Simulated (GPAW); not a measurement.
# HfS3 (P2_1/m) in GPAW: reference runs, part 2 of 2

GPAW 26.7.0. The steps go on from the part before.

### 3 Single point, PBE (atoms moved at random, drawn with an rms of 0.05 Å)

File run.py:

```python
from ase import Atoms
from ase.dft.bandgap import bandgap
from ase.io import write
from ase.units import GPa
from gpaw import GPAW, PW

atoms = Atoms(['Hf', 'Hf', 'S', 'S', 'S', 'S', 'S', 'S'],
              cell=[[5.1340115123, 0.0, 0.0],
                    [0.0, 3.59888445, 0.0],
                    [-1.205881944, 0.0, 9.0894540011]],
              scaled_positions=[[0.713101, 0.251785, 0.34515],
                                [0.286126, 0.744906, 0.65131],
                                [0.463768, 0.741049, 0.179458],
                                [0.521405, 0.244816, 0.820653],
                                [0.766693, 0.741652, 0.54682],
                                [0.236474, 0.225543, 0.446282],
                                [0.125292, 0.257699, 0.819201],
                                [0.872565, 0.740487, 0.182069]],
              pbc=True)

calc = GPAW(mode=PW(600),
            xc='PBE',
            kpts={'size': (5, 7, 3), 'gamma': True},
            occupations={'name': 'fermi-dirac', 'width': 0.05},
            nbands=53,
            convergence={'density': 1e-05, 'energy': 1e-05},
            maxiter=150,
            txt='gpaw.txt')
atoms.calc = calc
energy = atoms.get_potential_energy()
forces = atoms.get_forces()
stress = atoms.get_stress()
calc.write('gs.gpw')
write('result.traj', atoms)
print(f'Energy: {energy:.6f} eV')
print('Forces (eV/A):')
print(forces.round(4))
print('Stress (GPa):', (stress / GPa).round(3))
print('Fermi level:', round(calc.get_fermi_level(), 4), 'eV')
print(f'Gap: {bandgap(calc)[0]:.4f} eV, direct: {bandgap(calc, direct=True)[0]:.4f} eV')
```

Potentials or basis: GPAW PAW data sets (gpaw-data 1.2.1), pw.

Launch:

```sh
OMP_NUM_THREADS=1 python run.py
```

gpaw.txt:

```text
__  _  _
 | _ |_)|_||  |
 |__||  | ||/\| - 26.7.0

Input parameters:
  mode=PW(ecut=600.0),
  convergence={'density': 1e-05, 'energy': 1e-05},
  kpts=MonkhorstPack(size=(5, 7, 3), gamma=True),
  maxiter=150,
  nbands=53,
  occupations=Occupations(name='fermi-dirac', width=0.05),
  xc=XC(name='PBE')

Diagonalizing LCAO Hamiltonian
Converting LCAO to pw mode

       S    S
           Hf
                 S

          S
                Hf
               S    S

Atoms  # Å, Bohr magnetons
|   | symbol |         x |        y |        z |    initial magnetic moments |
|---|--------|-----------|----------|----------|-----------------------------|
| 0 |     Hf |  3.244859 | 0.906145 | 3.137225 | ( 0.0000,  0.0000,  0.0000) |
| 1 |     Hf |  0.683571 | 2.680831 | 5.920052 | ( 0.0000,  0.0000,  0.0000) |
| 2 |      S |  2.164585 | 2.666950 | 1.631175 | ( 0.0000,  0.0000,  0.0000) |
| 3 |      S |  1.687289 | 0.881064 | 7.459288 | ( 0.0000,  0.0000,  0.0000) |
| 4 |      S |  3.276810 | 2.669120 | 4.970295 | ( 0.0000,  0.0000,  0.0000) |
| 5 |      S |  0.675897 | 0.811703 | 4.056460 | ( 0.0000,  0.0000,  0.0000) |
| 6 |      S | -0.344609 | 0.927429 | 7.446090 | ( 0.0000,  0.0000,  0.0000) |
| 7 |      S |  4.260205 | 2.664927 | 1.654908 | ( 0.0000,  0.0000,  0.0000) |

Unit cell  # Å
| periodic |         x |        y |        z |  lengths |    angles |
|----------|-----------|----------|----------|----------|-----------|
|      yes |  5.134012 | 0.000000 | 0.000000 | 5.134012 | 90.000000 |
|      yes |  0.000000 | 3.598884 | 0.000000 | 3.598884 | 97.557199 |
|      yes | -1.205882 | 0.000000 | 9.089454 | 9.169096 | 90.000000 |

Number of symmetries: 1
Symmetry operations  # r_c * U_cc + t_c -> r_c
|   | kind |            matrix            |
|---|------|------------------------------|
| 0 |  E   |  1, 0, 0,  0, 1, 0,  0, 0, 1 |

BZ-sampling:
  Number of BZ points: 105
  Number of IBZ points: 53

  Monkhorst-Pack size: [5, 7, 3]
  Monkhorst-Pack shift: [0, 0, 0]

K-points  # in reciprocal-cell coordinates
|     |                                coordinates |     weight |
|-----|--------------------------------------------|------------|
|   0 | (  0.00000000,   0.00000000,   0.00000000) | 0.00952381 |
|   1 | (  0.00000000,   0.00000000,   0.33333333) | 0.01904762 |
|   2 | (  0.00000000,   0.14285714,  -0.33333333) | 0.01904762 |
|   3 | (  0.00000000,   0.14285714,   0.00000000) | 0.01904762 |
|   4 | (  0.00000000,   0.14285714,   0.33333333) | 0.01904762 |
|   5 | (  0.00000000,   0.28571429,  -0.33333333) | 0.01904762 |
|   6 | (  0.00000000,   0.28571429,   0.00000000) | 0.01904762 |
|   7 | (  0.00000000,   0.28571429,   0.33333333) | 0.01904762 |
|   8 | (  0.00000000,   0.42857143,  -0.33333333) | 0.01904762 |
|   9 | (  0.00000000,   0.42857143,   0.00000000) | 0.01904762 |
| ... |                                            |            |
|  52 | (  0.40000000,   0.42857143,   0.33333333) | 0.01904762 |

Plane wave coefficients: 5631
Cutoff: 600.0 eV

Spin-components: 1 (collinear spins)
Bands:           53
Projectors:      42
Spin-degeneracy: 2
Datatype:        complex128

Parallelization:
  kpt:    1
  domain: 1
  band:   1

Density:
  Valence electrons: 60.0
  Components: 1
  Grid points: [30 21 54]
  Charge: 0.0  # |e|

Potential:
  Grid points: [30 21 54]

species:
  Hf:
    name:    Hafnium
    Z:       72.0
    valence: 12
    core:    60
    charge:  0.0  # [|e|]
    compensation charges:
      type: gauss
      rc: 0.41  # [Å]
      lmax: 2
    cutoffs:
      filter: 2.36  # [Å]
      core: 4.02  # [Å]
    projectors
    | kind |    occ | energy [eV] | rcut [Å] |
    |------|--------|-------------|----------|
    |   5s |  2.000 |     -66.831 |    1.397 |
    |   6s |  2.000 |      -5.097 |    1.397 |
    |   5p |  6.000 |     -35.599 |    1.307 |
    |   6p |  0.000 |      -1.401 |    1.307 |
    |   5d |  2.000 |      -2.699 |    1.334 |
    |    d |        |      24.513 |    1.334 |

    Using partial waves for Hf as LCAO basis

  S:
    name:    Sulfur
    Z:       16.0
    valence: 6
    core:    10
    charge:  0.0  # [|e|]
    compensation charges:
      type: gauss
      rc: 0.24  # [Å]
      lmax: 2
    cutoffs:
      filter: 1.77  # [Å]
      core: 1.66  # [Å]
    projectors
    | kind |    occ | energy [eV] | rcut [Å] |
    |------|--------|-------------|----------|
    |   3s |  2.000 |     -17.254 |    0.974 |
    |   3p |  4.000 |      -7.008 |    0.979 |
    |    s |        |       9.957 |    0.974 |
    |    p |        |      20.203 |    0.979 |
    |    d |        |       0.000 |    0.900 |

    Using partial waves for S as LCAO basis

Reference energy: -884917.949936  # eV

eigensolver:
  PPCG
  Converge bands: occupied
  niter=2

density mixing:
  MSR1-Mixer
  Pratt-step length: 0.05
  Maximum mixing coefficient: 0.75
  Old densities: 10
  SVD Regularization: 0.005
  Good broyden scale: 1.0
  Trust region scale: 1.0
  Backstep threshold: 4.0
  History deletion threshold: 6.0
  Fourier metric: weight=20.0, sigma=0.015

occupation numbers:
  Fermi-Dirac:
    width: 0.0500  # eV

poisson solver:
  ecut: 4800.0  # eV

xc functional:
  name: PBE with 2 nearest neighbor stencil

convergence criteria:
[... 6 lines left out ...]
|iter     | |      energy | eigst |  dens |
|---------|-|-------------|-------|-------|
|iter:   1| |  -49.878235 | +0.33 |       |
|iter:   2| |  -49.957487 | -1.16 | -1.05 |
|iter:   3| |  -49.834027 | -0.96 | -1.11 |
|iter:   4| |  -49.178685 | -1.86 | -1.28 |
|iter:   5| |  -49.060174 | -2.43 | -1.51 |
|iter:   6| |  -49.001756 | -2.43 | -1.77 |
|iter:   7| |  -49.002811 | -3.63 | -2.46 |
|iter:   8| |  -49.001088 | -4.33 | -2.68 |
|iter:   9| |  -49.001038 | -5.29 | -3.14 |
|iter:  10| |  -49.001039c| -6.34 | -3.62 |
|iter:  11| |  -49.001039c| -7.32 | -4.12 |
|iter:  12| |  -49.001039c| -7.69c| -4.63 |
|iter:  13| |  -49.001039c| -8.20c| -5.22c|

Converged in 13 steps
Energy contributions relative to reference atoms: (reference = -884917.949936)

Energy contributions:
  Kinetic:          55.437165
  Coulomb:         -56.787039
  Zero:             -0.221242
  External:          0.000000
  Xc:              -47.429923
  Entropy:          -0.000001
  Spinorbit:         0.000000
  ----------------------------
  Free energy:     -49.001040
  Extrapolated:    -49.001039

dipole moment: (-0.121255, -0.991392, 0.021248)  # |e|*Ang

Fermi level: 6.248
Eigenvalues  # (at kpt = [0.000, 0.000, 0.000])
| band index |      eig [eV] | occ [0-2] |
|------------|---------------|-----------|
|          0 |       -55.965 |     2.000 |
|        ... |               |           |
|         22 |         3.619 |     2.000 |
|         23 |         4.545 |     2.000 |
|         24 |         4.975 |     2.000 |
|         25 |         4.997 |     2.000 |
|         26 |         5.178 |     2.000 |
|         27 |         5.245 |     2.000 |
[... 8 lines left out ...]
|         36 |        10.119 |     0.000 |
|         37 |        10.293 |     0.000 |
|        ... |               |           |
|         52 |        16.065 |     0.000 |

Gap: 1.109 eV
Transition (v -> c):
  (s=0, k=0, n=29, [0.00, 0.00, 0.00]) -> (s=0, k=1, n=30, [0.00, 0.00, 0.33])
Direct/indirect transitions are different
Direct gap: 1.130 eV
Transition at: (s=0, k=1, n=29, [0.00, 0.00, 0.33])

Forces  # eV/Ang
|        x |        y |        z |
|----------|----------|----------|
| -0.26671 | -0.55299 |  0.56605 |  # Hf   0
|  0.06028 |  0.00038 | -0.56359 |  # Hf   1
| -0.07219 |  0.13388 | -0.28769 |  # S    2
|  1.26028 | -0.11651 |  0.23329 |  # S    3
| -0.25112 |  0.10069 |  0.55825 |  # S    4
|  0.10510 |  0.43245 | -0.10885 |  # S    5
| -1.22694 | -0.18921 |  0.23190 |  # S    6
|  0.39105 |  0.19131 | -0.62935 |  # S    7

Stress tensor  # eV/Ang^3
|         x |         y |         z |
|-----------|-----------|-----------|
| -0.020436 | -0.000826 |  0.002601 |
| -0.000826 | -0.019968 |  0.007107 |
|  0.002601 |  0.007107 | -0.022323 |

# Writing to gs.gpw (mode='')
```

Wall time 5.3 min (1 thread of Arm Neoverse V2, shared host); peak memory 0.53 GiB.

Results:

| Quantity | Value |
| --- | --- |
| Free energy | -49.0010 eV |
| Pressure | 3.3 GPa |
| Largest force | 1.287 eV/Å |
| Band gap on the k mesh | 1.11 eV, indirect (least direct gap 1.13 eV) |

Forces on the atoms (eV/Å):
```
Hf  -0.267 -0.553  0.566
Hf   0.060  0.000 -0.564
S   -0.072  0.134 -0.288
S    1.260 -0.117  0.233
S   -0.251  0.101  0.558
S    0.105  0.432 -0.109
S   -1.227 -0.189  0.232
S    0.391  0.191 -0.629
```

Caveat: spin-orbit coupling is left out, which moves the levels of the heavy elements; an odd mesh through Γ misses points on the zone boundary, where band edges often lie.

### 4 Comparison with measurements

Step 2. The gap isn't set beside the measured one, since this odd mesh misses points on the zone boundary.
